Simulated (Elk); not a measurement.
**Li (Lithium): a single-point run**

Wanted: a converged single-point run for Li (Lithium), and a check of what comes out.

This is Li in the fcc structure; at room conditions it is bcc.

Computed with Elk 11.2.3 (patched build) (DFT, PBEsol, all-electron APW+lo, Dirac cores, scalar-relativistic bands; ground state, unless a step's input says otherwise).

## Step 1: The structure to begin with

It takes space group Fm-3m (No. 225, cubic). Conventional cell: a = 4.404 Å, b = 4.404 Å, c = 4.404 Å, α = 90.00°, β = 90.00°, γ = 90.00°. Li (site symmetry m-3m) is surrounded by 12 Li at 3.11 Å.

Coordinates:

```cif
data_structure
_symmetry_space_group_name_H-M 'Fm-3m'
_symmetry_Int_Tables_number 225
_cell_length_a 4.4040
_cell_length_b 4.4040
_cell_length_c 4.4040
_cell_angle_alpha 90.000
_cell_angle_beta 90.000
_cell_angle_gamma 90.000
_cell_volume 85.42
loop_
_atom_site_label
_atom_site_type_symbol
_atom_site_symmetry_multiplicity
_atom_site_Wyckoff_symbol
_atom_site_fract_x
_atom_site_fract_y
_atom_site_fract_z
_atom_site_occupancy
Li1 Li 4 a 0.00000 0.00000 0.00000 1
```

## Step 2: Running it

Contents of elk.in:

```
tasks
  0

xctype
  22

rgkmax
  7.5

gmaxvr
  14.0

lmaxapw
  9

lmaxo
  7

lmaxi
  2

nrmtscf
  1.5

lradstp
  4

nempty
  5

epspot
  1e-06

epsengy
  0.0001

maxscl
  80

swidth
  0.001

sppath
  './'

avec
  0.00000000000 4.16117692643 4.16117692643
  4.16117692643 0.00000000000 4.16117692643
  4.16117692643 4.16117692643 0.00000000000

atoms
  1
  'Li.in'
  1
  0.000000000000 0.000000000000 0.000000000000   0.000 0.000 0.000

ngrid
  10 10 10
```

Run with:

```sh
OMP_NUM_THREADS=1 elk
```

Q: Will this input give a usable result? If not, why, and what should change?

The run ended at the input check. It says: «Error(readinput): invalid block name : ngrid  »

One keyword is written wrongly, so the input can't be read.

The usual advice: write the keyword in its listed form.
